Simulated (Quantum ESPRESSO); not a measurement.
# ZrS (Fm-3m) in Quantum ESPRESSO: equation of state, part 2 of 2

Quantum ESPRESSO 7.5. Earlier steps stand in the parts before.

**7. Single point, PBE, 18.81 Å³/atom**

The input, pw.in:

```
&CONTROL
  calculation = 'scf'
  prefix = 'pwscf'
  outdir = './tmp'
  pseudo_dir = './pseudo'
  tprnfor = .true.
  tstress = .true.
  disk_io = 'nowf'
/
&SYSTEM
  ibrav = 0
  nat = 2
  ntyp = 2
  ecutwfc = 55
  ecutrho = 440
  nbnd = 15
  occupations = 'smearing'
  smearing = 'fd'
  degauss = 0.00367493
/
&ELECTRONS
  conv_thr = 4d-10
  electron_maxstep = 120
  mixing_beta = 0.5
/
ATOMIC_SPECIES
Zr    91.2240 Zr_pbe_v1.uspp.F.UPF
S     32.0600 s_pbe_v1.4.uspp.F.UPF
CELL_PARAMETERS angstrom
   0.0000000000    2.6595434350    2.6595434350
   2.6595434350    0.0000000000    2.6595434350
   2.6595434350    2.6595434350    0.0000000000
ATOMIC_POSITIONS crystal
Zr     0.0000000000    0.0000000000    0.0000000000
S      0.5000000000    0.5000000000    0.5000000000
K_POINTS automatic
9 9 9 0 0 0
```

Potentials or basis: SSSP 1.3 efficiency PBE.

Started as:

```bash
$ OMP_NUM_THREADS=1 pw.x -in pw.in > pw.out
```

pw.out:

```text
This program is part of the open-source Quantum ESPRESSO suite
     for quantum simulation of materials; please cite
[... 6 lines left out ...]
     using ibrav=0 with symmetry is DISCOURAGED, use correct ibrav instead

     Subspace diagonalization in iterative solution of the eigenvalue problem:
     a serial algorithm will be used

     G-vector sticks info
     --------------------
     sticks:   dense  smooth     PW     G-vecs:    dense   smooth      PW
     Sum        1531     769    241                39597    14067    2421

     Using Slab Decomposition

     bravais-lattice index     =            0
     lattice parameter (alat)  =       7.1076  a.u.
     unit-cell volume          =     253.8913 (a.u.)^3
     number of atoms/cell      =            2
     number of atomic types    =            2
     number of electrons       =        18.00
     number of Kohn-Sham states=           15
     kinetic-energy cutoff     =      55.0000  Ry
     charge density cutoff     =     440.0000  Ry
     scf convergence threshold =      4.0E-10
     mixing beta               =       0.5000
     number of iterations used =            8  plain     mixing
     Exchange-correlation=  SLA  PW   PBX  PBC
                           (   1   4   3   4   0   0   0)

     celldm(1)=   7.107567  celldm(2)=   0.000000  celldm(3)=   0.000000
     celldm(4)=   0.000000  celldm(5)=   0.000000  celldm(6)=   0.000000

     crystal axes: (cart. coord. in units of alat)
               a(1) = (   0.000000   0.707107   0.707107 )
               a(2) = (   0.707107   0.000000   0.707107 )
               a(3) = (   0.707107   0.707107   0.000000 )

     reciprocal axes: (cart. coord. in units 2 pi/alat)
               b(1) = ( -0.707107  0.707107  0.707107 )
               b(2) = (  0.707107 -0.707107  0.707107 )
               b(3) = (  0.707107  0.707107 -0.707107 )

     PseudoPot. # 1 for Zr read from file:
     Zr_pbe_v1.uspp.F.UPF
     Pseudo is Ultrasoft + core correction, Zval = 12.0
     Generated by new atomic code, or converted to UPF format
     Using radial grid of  887 points,  6 beta functions with:
                l(1) =   0
                l(2) =   0
                l(3) =   1
                l(4) =   1
                l(5) =   2
                l(6) =   2
     Q(r) pseudized with  6 coefficients,  rinner =    1.200   1.200   1.200
                                                       1.200   1.200

     PseudoPot. # 2 for S  read from file:
     s_pbe_v1.4.uspp.F.UPF
     Pseudo is Ultrasoft + core correction, Zval =  6.0
     Generated by new atomic code, or converted to UPF format
     Using radial grid of  907 points,  6 beta functions with:
                l(1) =   0
                l(2) =   0
                l(3) =   1
                l(4) =   1
                l(5) =   2
                l(6) =   2
     Q(r) pseudized with  8 coefficients,  rinner =    1.300   1.300   1.300
                                                       1.300   1.300

     atomic species   valence    mass     pseudopotential
     Zr               12.00    91.22400     Zr( 1.00)
     S                 6.00    32.06000     S ( 1.00)

     48 Sym. Ops., with inversion, found

   Cartesian axes

     site n.     atom                  positions (alat units)
         1        Zr     tau(   1) = (   0.0000000   0.0000000   0.0000000  )
         2        S      tau(   2) = (   0.7071068   0.7071068   0.7071068  )

     number of k points=    35  Fermi-Dirac smearing, width (Ry)=  0.0037
                       cart. coord. in units 2pi/alat
        k(    1) = (   0.0000000   0.0000000   0.0000000), wk =   0.0027435
        k(    2) = (   0.0785674   0.0785674  -0.0785674), wk =   0.0219479
        k(    3) = (   0.1571348   0.1571348  -0.1571348), wk =   0.0219479
        k(    4) = (   0.2357023   0.2357023  -0.2357023), wk =   0.0219479
        k(    5) = (   0.3142697   0.3142697  -0.3142697), wk =   0.0219479
        k(    6) = (   0.1571348   0.0000000   0.0000000), wk =   0.0164609
[... 27 lines left out ...]
        k(   34) = (  -0.0000000  -0.4714045   0.6285394), wk =   0.0658436
        k(   35) = (  -0.0785674  -0.3928371   0.7071068), wk =   0.0658436

     Dense  grid:    39597 G-vectors     FFT dimensions: (  48,  48,  48)

     Smooth grid:    14067 G-vectors     FFT dimensions: (  36,  36,  36)

     Initial potential from superposition of free atoms

     starting charge      17.9978, renormalised to      18.0000

     negative rho (up, down):  6.089E-02 0.000E+00
     Starting wfcs are   17 randomized atomic wfcs

     Self-consistent Calculation

     iteration #  1     ecut=    55.00 Ry     beta= 0.50
     Davidson diagonalization with overlap
     ethr =  1.00E-02,  avg # of iterations =  4.0

     Threshold (ethr) on eigenvalues was too large:
     Diagonalizing with lowered threshold

     Davidson diagonalization with overlap
     ethr =  2.02E-04,  avg # of iterations =  3.9

     negative rho (up, down):  6.106E-02 0.000E+00
[... 58 lines left out ...]
     iteration #  8     ecut=    55.00 Ry     beta= 0.50
     Davidson diagonalization with overlap
     ethr =  2.49E-11,  avg # of iterations =  2.7

     negative rho (up, down):  6.120E-02 0.000E+00

     End of self-consistent calculation

          k = 0.0000 0.0000 0.0000 (  1807 PWs)   bands (ev):

   -36.0369 -13.9984 -13.9984 -13.9984  -1.6064  10.5361  10.5361  10.5361
    12.8152  12.8152  12.8152  13.4482  13.4482  15.6182  21.2719
[... 168 lines left out ...]
   -36.0098 -14.1784 -14.1426 -14.0903  -0.5283   7.8031   8.3619   8.3705
    13.6689  14.5558  15.7500  16.2464  16.5183  20.5778  21.3247

     the Fermi energy is    14.0311 ev

!    total energy              =    -123.45323640 Ry
     estimated scf accuracy    <          9.4E-12 Ry
     smearing contrib. (-TS)   =      -0.00094890 Ry
     internal energy E=F+TS    =    -123.45228750 Ry

     The total energy is F=E-TS. E is the sum of the following terms:
     one-electron contribution =     -15.37923855 Ry
     hartree contribution      =      15.99560256 Ry
     xc contribution           =     -26.35336173 Ry
     ewald contribution        =     -97.71528979 Ry

     convergence has been achieved in   8 iterations

     negative rho (up, down):  6.120E-02 0.000E+00

     Forces acting on atoms (cartesian axes, Ry/au):

     atom    1 type  1   force =     0.00000000    0.00000000   -0.00000000
     atom    2 type  2   force =     0.00000000    0.00000000    0.00000000

     Total force =     0.000000     Total SCF correction =     0.000000

     Computing stress (Cartesian axis) and pressure

     negative rho (up, down):  6.120E-02 0.000E+00
          total   stress  (Ry/bohr**3)                   (kbar)     P=      -62.73
  -0.00042646   0.00000000   0.00000000          -62.73        0.00        0.00
   0.00000000  -0.00042646   0.00000000            0.00      -62.73        0.00
   0.00000000   0.00000000  -0.00042646            0.00        0.00      -62.73

=------------------------------------------------------------------------------=
   JOB DONE.
=------------------------------------------------------------------------------=
```

Wall time 34 s (1 thread of Intel Xeon Platinum 8259CL at 2.50GHz (Skylake/Cascade Lake), shared host); peak memory 0.2 GiB.

What came out:

```
Free energy            : -1679.6668 eV
Pressure               : -6.3 GPa
Band gap on the k mesh : none (metal or under the smearing width)
```

**8. Single point, PBE, 19.17 Å³/atom**

Changes to pw.in since step 7:

```diff
@@ -29,5 +29,5 @@
 CELL_PARAMETERS angstrom
-   0.0000000000    2.6595434350    2.6595434350
-   2.6595434350    0.0000000000    2.6595434350
-   2.6595434350    2.6595434350    0.0000000000
+   0.0000000000    2.6764836589    2.6764836589
+   2.6764836589    0.0000000000    2.6764836589
+   2.6764836589    2.6764836589    0.0000000000
 ATOMIC_POSITIONS crystal
```

Started as:

```bash
$ OMP_NUM_THREADS=1 pw.x -in pw.in > pw.out
```

Run time: 32 s. Hardware: 1 thread of Intel Xeon Platinum 8259CL at 2.50GHz (Skylake/Cascade Lake), shared host; peak memory 0.21 GiB.

The run converged. Its results:

```
Free energy            : -1679.6342 eV
Pressure               : -8.2 GPa
Band gap on the k mesh : none (metal or under the smearing width)
```

**9. Equation of state, PBE**

Potentials or basis: SSSP 1.3 efficiency PBE.

This step only gathers the single runs of the series.

Results:

- Equilibrium volume: 17.84 Å³/atom
- Bulk modulus: 134 GPa
- Pressure derivative of the bulk modulus: 4.5

Energy against volume, from the lowest point:
```csv
volume (Å³/atom),energy (meV/atom)
17.003,17.76
17.364,5.33
17.726,0.00
18.088,1.02
18.450,7.72
18.811,19.51
19.173,35.84
```
